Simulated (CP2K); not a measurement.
# YSe: equation of state with PBE

The system is YSe.

```
Y Se
1.0
     4.03263    0.00000    0.00000
     2.01631    3.49236    0.00000
     2.01631    1.16412    3.29263
Y Se
1 1
Cartesian
  4.0326 2.3282 1.6463
  0.0000 0.0000 0.0000
```

| Quantity | Value |
| --- | --- |
| Program | CP2K 2026.2 |
| Task | equation of state |
| Functional | PBE |
| Potentials or basis | POTENTIAL_UZH Y GTH-PBE-q11, Se GTH-PBE-q6; TZVP-MOLOPT-PBE-GTH basis |
| Density cutoff | 6123 eV |
| k mesh | 8 × 8 × 8 |
| Occupations | fermi-dirac, width 0.05 eV |
| Spin | no spin polarisation |

| Item | Value |
| --- | --- |
| Equilibrium volume | 24.08 Å³/atom |
| Bulk modulus | 79 GPa |
| Pressure derivative of the bulk modulus | 4.4 |

Energy against volume, from the lowest point:
```
volume (Å³/atom)  energy (meV/atom)
          21.795              63.93
          22.258              39.07
          22.722              20.88
          23.186               8.69
          23.649               1.91
          24.113               0.00
          24.577               2.48
```

All runs of the series together: 7.9 min on 1 thread of Arm Neoverse V1, with other jobs on the host.

Caveat: the basis of atomic orbitals isn't converged, which shifts pressures, moduli and gaps. Zero-point motion and thermal expansion aren't in these numbers.
